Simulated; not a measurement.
# Quadrupolar parameters in PbS

The cell is a computed structure from the Materials Project (it need not be an observed phase), taken as it stands.

```
Pb S
1.0
     2.07995   -5.99130    0.00000
     2.07995    5.99130    0.00000
     0.00000    0.00000    4.27932
Pb S
2 2
Cartesian
  2.0800 -4.4268 3.2095
  2.0800 4.4268 1.0698
  2.0800 -1.7399 3.2095
  2.0800 1.7399 1.0698
```

Sites (sets of like atoms) are named by element and the number of their first atom in this list.

Computed with an electronic-structure code: DFT, PBE, plane waves and PAW, scalar-relativistic, 420 eV cutoff, Γ-centred 7×7×7 k-points, Fermi–Dirac smearing 0.02 eV.

C_Q = eQV_zz/h, which is 24.18 MHz for Q = 1 b and V_zz = 10²¹ V/m²; η = (V_xx − V_yy)/V_zz. Directions are in the Cartesian axes of the cell vectors above, for the atom listed; none is given where the gradient is under 0.02 or η is above 0.95.

(1) Which values are expected at the nuclei?

Answers

(1) 

```csv
site,first atom,first shell,V_zz (10²¹ V/m²),η,"direction of V_zz (x, y, z)"
Pb,1,5 S at 2.69–2.99 Å,-23.1,0.12,0.00 1.00 0.00
S,3,5 Pb at 2.69–2.99 Å,-0.44,0.76,1.00 0.00 0.00
```

At Pb V_zz points along its shortest bond, to S (within 1°).

Spin–orbit coupling is left out, which by the program's warning shifts gradients at and beside heavy atoms such as Pb by some per cent, and by up to a factor of two.

Cost: the run behind this (4 atoms in its input) took 16 s (wall time) on one thread of Arm Neoverse V1. The command was `dft run input.yaml --threads 1 --pin off --max-ram 3072MiB --backend cpu --events-out ev --progress --plain --runs-dir out`. The host was shared with other jobs. The program was a development build.
